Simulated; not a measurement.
MgSe:

```
CELL_PARAMETERS angstrom
0.00000 2.72550 2.72550
2.72550 0.00000 2.72550
2.72550 2.72550 0.00000
ATOMIC_POSITIONS crystal
Se 0.50000 0.50000 0.50000
Mg 0.00000 0.00000 0.00000
```

Program: an electronic-structure code. Alike in all runs: potentials or basis built-in PAW; cell as given.

**Question.** Order these runs on this cell by their band gap on the k mesh, lowest first.
A. level HSE06; spin off; k mesh 6 × 6 × 6; cutoff (eV) 420; smearing fixed; level hse06; run kind scf
B. level PBE0; spin off; k mesh 6 × 6 × 6; cutoff (eV) 420; smearing fixed; level pbe0; run kind scf
C. level r2SCAN; spin SOC, no magnetisation; k mesh 6 × 6 × 6; cutoff (eV) 500; smearing fermi-dirac 0.05 eV; points for each segment of the path 14
D. level LDA; spin off; k mesh 8 × 8 × 8; cutoff (eV) 420; smearing fixed; level lda; run kind scf
E. level PBE; spin off; k mesh 8 × 8 × 8; cutoff (eV) 420; smearing gaussian 0.024 eV

**Answer.** D (1.66 eV), E (1.82 eV), C (2.36 eV), A (2.68 eV), B (3.37 eV).

A k mesh can miss the band edges.

Not every run made on this cell is shown here.

Timing: 5 timed runs behind this (inputs of 2 atoms) needed 0.68 to 27 s of wall time each (median 16 s), on 2 threads of AMD EPYC 7R13 (Zen 3) or Arm Neoverse V2, plus one NVIDIA H100 GPU for 2 of the runs. The hosts were shared, so the times are rough. The program was a development build.
